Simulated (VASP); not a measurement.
# k mesh for one kind of calculation, gap between the edges against masses at the band edges

VASP 6.6.1, effective masses. Wanted: masses at the band edges within 5 %; gap between the edges within 0.01 eV.

Each entry is the loosest tested value from which on all tighter ones lie within half of the tolerance of the tightest run of that material's series.

| Material | Functional | Masses at the band edges: mesh (spacing, 1/Å) | Gap between the edges: mesh (spacing, 1/Å) |
|---|---|---|---|
| Si (Fd-3m) | PBEsol | 5 × 5 × 5 (0.40) | 7 × 7 × 7 (0.29) |
| ZnSe (F-43m) | PBEsol | 4 × 4 × 4 (0.48) | 6 × 6 × 6 (0.32) |
| GaN (F-43m) | PBEsol | ≤ 4 × 4 × 4 (≥ 0.60) | 6 × 6 × 6 (0.40) |
| C (Fd-3m) | TB-mBJ | ≤ 5 × 5 × 5 (≥ 0.61) | 7 × 7 × 7 (0.44) |
| AlP (F-43m) | r2SCAN | ≤ 3 × 3 × 3 (≥ 0.67) | 7 × 7 × 7 (0.29) |
| Si (Fd-3m) | r2SCAN | ≤ 3 × 3 × 3 (≥ 0.67) | 7 × 7 × 7 (0.29) |
| BAs (F-43m) | TB-mBJ | ≤ 3 × 3 × 3 (≥ 0.76) | 6 × 6 × 6 (0.38) |

A ≤ means that even the loosest run tried was enough; a > means that the value before the tightest run was still off, so the need isn't settled.

The spacing is the largest over the three reciprocal axes, with the factor 2π.

In 7 of the 7 series the gap between the edges asks for a tighter value than the masses at the band edges.

Wall times with 2 atoms in the input: PBEsol relaxation (3 runs), 11 to 15 min each; TB-mBJ relaxation (2 runs), 5.5 to 36 min each; r2SCAN relaxation, 40 min; r2SCAN relaxation with spin-orbit coupling, 1.7 h. They ran on 2 MPI ranks of Intel Xeon 6975P-C (Granite Rapids) or Intel Xeon Platinum 8259CL (Skylake/Cascade Lake). This isn't a like-for-like benchmark. The hosts were shared, so the times are rough.
